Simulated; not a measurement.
## Li3Hg: strain and displacement

```
Li Hg
1.0
     0.00000    3.28050    3.28050
     3.28050    0.00000    3.28050
     3.28050    3.28050    0.00000
Li Hg
3 1
Direct
  0.25000 0.25000 0.25000
  0.75000 0.75000 0.75000
  0.50000 0.50000 0.50000
  0.00000 0.00000 0.00000
```

Atom numbers follow the list: Li1, Li2, Li3, Hg4.

The cell comes from COD entry 1539517, which wasn't checked; take it as a given geometry. It is an old determination, and later ones may differ.

No spin–orbit coupling, which matters for the heavy atoms here.

The calculation used DFT, LDA, all-electron PAW with datasets made for the crystal, scalar-relativistic.

Sampling and basis: a Γ-centred 10×10×10 k mesh, Fermi–Dirac smearing of 0.08 eV, cutoff 260 eV (chosen by the program for this cell), no spin polarisation.

The unchanged cell is at -2.92 GPa.

In a metal, stresses and small energies carry noise from the k mesh.

x, y and z are the Cartesian axes of the cell as listed; fractional coordinates follow a strain, and an engineering shear is twice the off-diagonal strain component.

(1) With this change (equal xy, yz and zx engineering shear strains of -2 %), what becomes of the energy and stress?

(2) With this change (equal xy, yz and zx engineering shear strains of -1 %), what becomes of the energy and stress?

(3) With this change (equal xy, yz and zx engineering shear strains of +1 %), what becomes of the energy and stress?

(4) With this change (equal xy, yz and zx engineering shear strains of +2 %), what becomes of the energy and stress?

Results:

(1) Energy change +1 meV/atom; stress change (xx, yy, zz, yz, xz, xy) 0.03, 0.03, 0.03, 0.42, 0.42, 0.42 GPa, compression positive.

(2) Energy change under 1 meV/atom; stress change (xx, yy, zz, yz, xz, xy) 0.01, 0.01, 0.01, 0.20, 0.20, 0.20 GPa, compression positive.

(3) Energy change under 1 meV/atom; stress change (xx, yy, zz, yz, xz, xy) 0.01, 0.01, 0.01, -0.19, -0.19, -0.19 GPa, compression positive.

(4) Energy change +1 meV/atom; stress change (xx, yy, zz, yz, xz, xy) 0.02, 0.02, 0.02, -0.37, -0.37, -0.37 GPa, compression positive.

Time and hardware: 5 timed runs behind this (inputs of 4 atoms) needed 7.4 to 14 s of wall time each (median 13 s), on one thread of Arm Neoverse V2 or Intel Xeon 6975P-C (Granite Rapids). Launch command: `dft run input.yaml --threads 1 --pin off --max-ram 4096MiB --backend cpu --events-out ev --progress --plain --runs-dir out`. The hosts were shared with other jobs. The program was a development build.
